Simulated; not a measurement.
YbSe: the effect of functional

The system is YbSe.

```
Yb Se
1.0
     0.00000    2.93350    2.93350
     2.93350    0.00000    2.93350
     2.93350    2.93350    0.00000
Yb Se
1 1
Direct
  0.00000 0.00000 0.00000
  0.50000 0.50000 0.50000
```

Alike in all runs:

| Property | Result |
| --- | --- |
| Program | unnamed code |
| Task | band structure |
| Potentials or basis | all-electron LAPW, scalar-relativistic |
| Basis error allowed | 0.001 eV/atom |
| k mesh | 8 × 8 × 8 |
| Occupations | fermi-dirac, width 0.05 eV |
| Spin | collinear spin, ferromagnetic start |
| Starting moments | [1.0, 0.0] μB |

| functional | cutoff | pressure (GPa) |
| --- | --- | --- |
| PBEsol | 248 eV (chosen from the basis error) | ? |
| LDA | 247 eV (chosen from the basis error) | -5.8 |
| r2SCAN | 248 eV (chosen from the basis error) | -1.2 |

Q: What does the run with functional PBEsol give?

A: Pressure -3.5 GPa.

Caveats: an open f shell can end in a state above the lowest; the starting moments weren't kept.

Wall-clock times with 2 atoms in the input: LDA band structure, 38 s; PBEsol band structure, 39 s; r2SCAN band structure, 53 s. They ran on 2 threads of Arm Neoverse V1. Each time covers all that its run computed. The hosts were shared with other jobs. The program was a development build.
